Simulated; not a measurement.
Stress against strain in BaF2

```yaml
crystal:
  lattice:
    - [0.00000, 3.10005, 3.10005]
    - [3.10005, 0.00000, 3.10005]
    - [3.10005, 3.10005, 0.00000]
  atoms:
    - { symbol: Ba, position: [0.00000, 0.00000, 0.00000] }
    - { symbol: F, position: [0.25000, 0.25000, 0.25000] }
    - { symbol: F, position: [0.75000, 0.75000, 0.75000] }
```

Atoms are numbered in the order listed.

The geometry is COD entry 9009004, unchecked; take it as a test cell.

Spin–orbit coupling is left out, though it moves levels of the heavy atoms by tenths of an eV or more.

The calculation used an electronic-structure code, DFT, LDA, all-electron LAPW, scalar-relativistic.

Numerical set-up: a Γ-centred 8×8×8 k mesh, Fermi–Dirac smearing of 0.01 eV, basis error target 1 meV/atom, no spin polarisation.

The strain is applied along the Cartesian axes of the cell as listed (γ is the engineering shear, twice εxy = εyz = εzx). Fractional coordinates are held (clamped ions).

σ is the change of stress from the unstrained cell, whose pressure is -4.56 GPa (positive in compression); in σ tension is positive, so slopes are stress–strain coefficients at that pressure.

Only quantities that a quadratic follows smoothly over the whole series are listed; rougher ones are left out.

```csv
γ,σxy (GPa)
-0.0200,-0.63
0.0000,0.00
0.0100,0.28
0.0200,0.54
```

Task: Fit the series and read off the stiffness at zero strain.

Result: Least-squares fits y = p0 + p1 x + p2 x² to the rows give σxy (GPa): p1 = 29.2, p2 = -110. So C44 (clamped ions) = 29 GPa.

Task: One run, at γ = -0.0100, is withheld. Predict its row.

Result: The fits give -0.30; the run gave -0.30.

Time and hardware: 5 timed runs behind this (inputs of 3 atoms) took 21 to 26 s of wall time each (median 21 s), on one thread of Arm Neoverse V1 or Arm Neoverse V2. Launch command: `dft run input.yaml --threads 1 --pin off --max-ram 4096MiB --backend cpu --events-out ev --progress --plain --runs-dir out`. The hosts were shared, and the program was a development build.
